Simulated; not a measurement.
# TaRu (Cmmm): further runs

The runs below take TaRu through single point, relaxation of cell and atoms, with PBE, PBE+D3(BJ), PBE+D4.

Program: an electronic-structure code. These are calculated values, not measurements. Logs are shortened: lines on timing, memory, paths and dates and some standing lists are left out, and cuts for length are marked.

## Step 1: The structure

It takes space group Cmmm (No. 65, orthorhombic). Conventional cell: a = 3.308 Å, b = 4.683 Å, c = 4.162 Å, α = 90.00°, β = 90.00°, γ = 90.00°. Around Ta (site symmetry mmm) lie 4 Ru at 2.66 Å and 4 Ta at 2.87 Å. Around Ru (site symmetry mmm) lie 4 Ta at 2.66 Å and 4 Ru at 2.87 Å.

The cell comes from a database or a generator and needn't be the stable form of this composition.

## Step 2: Single point, PBE

input.yaml reads:

```yaml
crystal:
  lattice:
    - [1.654122, -2.341613, 0.0]
    - [1.654122, 2.341613, 0.0]
    - [0.0, 0.0, 4.162423]
  atoms:
    - { symbol: Ta, position: [0.5, 0.5, 0.5] }
    - { symbol: Ru, position: [0.0, 0.0, 0.0] }
hamiltonian:
  xc: pbe
  pseudopotentials: { kind: paw }
kpoints:
  mp_grid: { grid: [10, 10, 7] }
scf:
  occupations: { method: gaussian, width: 0.025 }
output:
  forces: true
  stress: true
  eigenvalues: true
  write_density: true
  write_potential: true
  elf: true
  volumetric_format: npy
```

Potentials or basis: built-in PAW.

Started as:

```sh
$ dft run input.yaml --threads 2 --pin off --max-ram 5632MiB --backend cpu --events-out ev --progress --plain --runs-dir out
```

Standard output:

```text
Warning: RAYON_NUM_THREADS=2 ignored (pool sized by the plan → 2); use --threads N
Engine: dft, aarch64-unknown-linux-gnu
Pseudopotentials: kind: paw
Pseudopotential: Ta, paw, valence charge 13, recommended cutoff 420 eV (normal), Ta.paw
Pseudopotential: Ru, paw, valence charge 16, recommended cutoff 420 eV (normal), Ru.paw
Functional definition: PBE
  parameter kappa = 0.804
  parameter beta = 0.06672455060314922
  exchange = pbe_x(kappa = kappa, mu = beta*pi^2/3)
  correlation = pbe_c(beta = beta)
Crystal: 2 atoms, lattice volume = 32.245 Å³
Basis set: ecut = 420 eV, 627 PW (Γ), exchange–correlation on 40×40×60 points (8 copies of the dense FFT grid, shifted against one another)
Bands: 19, of which v1, the nominal top of the filled ones, is band 15 counted from 1 (14 counted from 0)
Symmetry: 8 space group operations
Space group: Cmmm (ITA 65), of the structure as read, at distance tolerance 3.2e-5 Å
k-points: 124 of 700
Non-local potential: Ta, projectors of the file, l = 0: 3, l = 1: 2, l = 2: 2, l = 3: 1
Non-local potential: Ru, projectors of the file, l = 0: 3, l = 1: 2, l = 2: 2, l = 3: 1
PAW form: soft (Blöchl's): semilocal exchange-correlation on the pseudo side does not see the compensation charge
PAW one-centre angular grid: Ta, 590 points (default); XC on 64 Gauss nodes
PAW one-centre angular grid: Ru, 590 points (default); XC on 64 Gauss nodes
Initial density: superposition of atomic densities (neutral atoms: chi_scale 0, normalization atom), corrected by the library's trained network
Initial wavefunctions: pseudopotential atomic-orbital guess
Functional: x = pbe(κ = 0.804, μ = 0.2195149727645171), c = pbe(β = 0.06672455060314922)
SCF iter   1: F=—  HF=-15811.191852 eV  |F-HF|=—  |Δ(HF+E_count)|=         —  Δρ=8.03e-3  dr2=3.14e-2  ethr=1.77e-3  ⟨swp⟩=5.8  Hψ=10161  notcnv=0
preconditioner: auto → none  [metal: Δε(μ)=0.019 eV  Ē_g=5.451 eV  σ=0.025 eV  W_gap=0.40  n_scr=6 (ndim 8)  ℏωp=23.6 eV  f_vac=0.000  D(μ)=2.46/eV (n_scr^D=22)  sad-step TF]
SCF iter   2: F=—  HF=-15811.191315 eV  |F-HF|=—  |Δ(HF+E_count)|=   5.37e-4  Δρ=5.61e-3  dr2=2.12e-2  ethr=1.08e-4  ⟨swp⟩=1.6  Hψ=3589  notcnv=0  defer=10
SCF iter   3: F=—  HF=-15811.189191 eV  |F-HF|=—  |Δ(HF+E_count)|=   2.12e-3  Δρ=1.20e-3  dr2=3.31e-4  ethr=7.32e-5  ⟨swp⟩=2.0  Hψ=2739  notcnv=0  defer=22
SCF iter   4: F=—  HF=-15811.189163 eV  |F-HF|=—  |Δ(HF+E_count)|=   2.75e-5  Δρ=3.57e-4  dr2=1.74e-5  ethr=1.14e-6  ⟨swp⟩=2.2  Hψ=3633  notcnv=0  defer=24
SCF iter   5: F=—  HF=-15811.189169 eV  |F-HF|=—  |Δ(HF+E_count)|=   5.55e-6  Δρ=7.07e-5  dr2=1.15e-6  ethr=5.98e-8  ⟨swp⟩=2.1  Hψ=3854  notcnv=0  defer=24
SCF iter   6: F=-15811.189168 eV  HF=-15811.189168 eV  |F-HF|=9.75e-9  |Δ(HF+E_count)|=   1.68e-7  Δρ=1.29e-5  dr2=2.74e-8  ethr=3.45e-10  ⟨swp⟩=10.5  Hψ=17288  notcnv=0
SCF 1 converged in 6 iterations: F = -15811.189168 eV  dr2 = 2.74e-8
SCF converged after 6 iterations
Free energy (F): -15811.189168 eV
Harris-Foulkes:  -15811.189168 eV  (|F-HF|=9.75e-9)
Internal energy: -15811.188477 eV  (E = F + TS)
E sigma→0 (E₀):  -15811.188823 eV
Entropy (-TS):   -0.000691 eV (-0.345 meV/atom)
Fermi energy:    20.566293 eV
--- Per-component energies (eV) ---
  E_band       = -184.783898
  E_kinetic    = 879.795584
  E_local      = -1970.840917  (includes V_loc(G=0)·N_el)
  E_nonlocal   = 358.267452
  E_hartree    = 663.014339
  E_xc         = -408.826282
  E_vxc        = -442.995746  (∫ρ·V_xc dr)
  E_paw        = -11857.625018  (= ΣΔE_a)
  E_vpaw       = -335.037720  (= ΣTr[D̂ρ^β])
  E_aug_tail   = -0.000025  (compensation charges beyond the density's cutoff)
  E_ewald      = -3474.973610
  E_smearing   = -0.000691  (= −TS)
  E_closure    = -0.000000  (closes the sum)
  Σ components = -15811.189168   (vs F -15811.189168, Δ=0.00e0)
--- Forces (eV/Å), atoms counted from 1 ---
  atom   1  Ta    -0.00000000    -0.00000000     0.00000000
  atom   2  Ru    -0.00000000     0.00000000     0.00000000
  max |Σ_I F_I| component: 7.12e-30 eV/Å
--- Stress (GPa, compression-positive) ---
        0.220469       0.000000       0.000000
        0.000000      -2.610823      -0.000000
        0.000000      -0.000000       0.156549
  P = ⅓ Tr σ = -0.7446 GPa (-7.446 kbar)
--- Band table (eV; the first three rows and the last of 124) ---
  k-point 0: bands = ["-52.1034", "-47.3239", "-22.2104", "-22.0025", "-21.8310", "-13.8960", "-13.4698", "-13.3322", "12.3739", "15.1301", "16.9328", "17.8920", "18.9543", "20.2253", "20.2571", "21.5467", "23.0350", "24.1055", "24.2907"]
  k-point 1: bands = ["-52.1031", "-47.3245", "-22.2049", "-22.0017", "-21.8310", "-13.9114", "-13.4732", "-13.3320", "12.6277", "15.2398", "17.0223", "18.1082", "19.0345", "20.0896", "20.1941", "20.9909", "22.7073", "23.8953", "24.1930"]
  k-point 2: bands = ["-52.1024", "-47.3257", "-22.1925", "-22.0000", "-21.8309", "-13.9461", "-13.4810", "-13.3317", "13.3264", "15.4615", "17.2612", "18.7005", "19.2255", "19.6825", "19.8628", "20.1253", "21.8096", "23.4861", "23.9905"]
  k-point 123: bands = ["-52.0508", "-47.2287", "-22.1969", "-22.1521", "-22.1227", "-14.3064", "-13.8890", "-13.7980", "16.3829", "16.7212", "16.7446", "17.9235", "18.2722", "19.6715", "21.0251", "21.7038", "22.4760", "26.9892", "27.1457"]
```

Run time: 2.8 s. Hardware: 2 threads of Arm Neoverse V1, shared host; peak memory 0.36 GiB.

Results:

```yaml
Free_energy: -15811.1892 eV
Pressure: -0.7 GPa
Band_gap_on_the_k_mesh: none (metal or under the smearing width)
```

Stress tensor (GPa, compression positive):
```
 0.22  0.00  0.00
 0.00 -2.61  0.00
 0.00  0.00  0.16
```

Levels at points of the mesh, in eV from the Fermi level:
| k point | band 12 | band 13 | band 14 | band 15 | band 16 | band 17 | band 18 | band 19 |
| --- | --- | --- | --- | --- | --- | --- | --- | --- |
| (0.00, 0.00, 0.00) | -2.67 | -1.61 | -0.34 | -0.31 | 0.98 | 2.47 | 3.54 | 3.72 |
| (0.00, -0.50, 0.00) | -2.64 | -1.87 | -1.50 | -0.76 | 0.01 | 2.86 | 3.44 | 3.93 |
| (-0.50, -0.50, 0.00) | -4.10 | 0.52 | 1.09 | 1.87 | 3.07 | 4.03 | 5.23 | 6.53 |

The run has no spin-orbit coupling, so splittings on Ta are missing.

## Step 3: Single point, PBE

input.yaml: that of step 2 with these lines changed.

```diff
@@ -14,3 +14,3 @@
 scf:
-  occupations: { method: gaussian, width: 0.025 }
+  occupations: { method: gaussian, width: 0.026 }
 output:
@@ -19,5 +19 @@
   eigenvalues: true
-  write_density: true
-  write_potential: true
-  elf: true
-  volumetric_format: npy
```

Potentials or basis: built-in PAW.

Started as:

```sh
$ dft run input.yaml --threads 2 --pin off --max-ram 5632MiB --backend cpu --events-out ev --progress --plain --runs-dir out
```

Wall time 2 s (2 threads of Arm Neoverse V1, shared host); peak memory 0.35 GiB.

The run converged. Its results:

```
Free energy            : -15811.1892 eV
Pressure               : -0.7 GPa
Band gap on the k mesh : none (metal or under the smearing width)
```

Stress tensor (GPa, compression positive):
```
 0.22  0.00  0.00
 0.00 -2.61  0.00
 0.00  0.00  0.16
```

Levels at points of the mesh, in eV from the Fermi level:
```
             k point  band 13  band 14  band 15  band 16  band 17  band 18
  (0.00, 0.00, 0.00)    -1.61    -0.34    -0.31     0.98     2.47     3.54
 (0.00, -0.50, 0.00)    -1.87    -1.50    -0.76     0.01     2.86     3.44
(-0.50, -0.50, 0.00)     0.52     1.09     1.87     3.07     4.03     5.23
```

(Continued in part 2 of 2.)
